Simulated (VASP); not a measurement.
Set up this calculation in VASP 6.6.1, as the native input.

- Task: relaxation of the atoms
- Functional: PBE
- Dispersion: D2
- Potentials or basis: VASP PAW PBE potentials, release 64 (In_d, Sc_sv)
- Cutoff: 520 eV
- k mesh: 6 × 6 × 1
- Occupations: fermi-dirac, width 0.05 eV
- Spin: no spin polarisation
- Dipole correction: yes
- Atoms held fixed (from 0): [0, 3, 1]
- Further INCAR settings: ALGO = Fast; EDIFF = 1e-06; IBRION = 2; EDIFFG = -0.005; NSW = 60

The structure of ScIn lies in POSCAR:

```
ScIn
1.0
    3.1949435800      0.0000000000      0.0000000000
    0.0000000000      3.1949435800      0.0000000000
    0.0000000000      0.0000000000     25.9493383500
In Sc
3 3
Selective dynamics
Direct
    0.5000000000      0.5000000000      0.2890247103  F F F
    0.5000000000      0.5000000000      0.4578049421  F F F
    0.5000000000      0.5000000000      0.6265851738  T T T
    0.0000000000      0.0000000000      0.3734148262  F F F
    0.0000000000      0.0000000000      0.5421950579  T T T
    0.0000000000      0.0000000000      0.7109752897  T T T
```

The input as run:

INCAR

```
  PREC = Accurate
  ENCUT = 520
  EDIFF = 1E-6
  ISMEAR = -1
  SIGMA = 0.05
  LREAL = False
  LASPH = True
  NELM = 100
  ALGO = Fast
  ISIF = 2
  LWAVE = False
  LCHARG = False
  LDIPOL = True
  IDIPOL = 3
  DIPOL = 0.5 0.5 0.500
  GGA = PE
  IVDW = 1
  IBRION = 2
  NSW = 60
  EDIFFG = -0.005
```

KPOINTS

```
Automatic mesh
0
Gamma
  6 6 1
```

Potentials or basis: VASP PAW PBE potentials, release 64 (In_d, Sc_sv).

Run with:

```sh
$ cat potpaw_PBE.64/In_d/POTCAR potpaw_PBE.64/Sc_sv/POTCAR > POTCAR
$ mpirun -np 1 vasp_std > vasp.out
```

Results of the run:

| Quantity | Value |
| --- | --- |
| Energy gained by relaxing | 1.7 meV/atom |
| Ionic steps | 13 |
| Band gap on the k mesh | none (metal or under the smearing width) |
| Dispersion energy per atom | -0.496 eV |

Caveat: atom-pairwise D2, TS and ULG terms overbind metals.

Run time: 14 min on 1 thread of AMD EPYC 9R45 96-Core Processor (Zen 5), with other jobs on the host, peak memory 0.36 GiB.
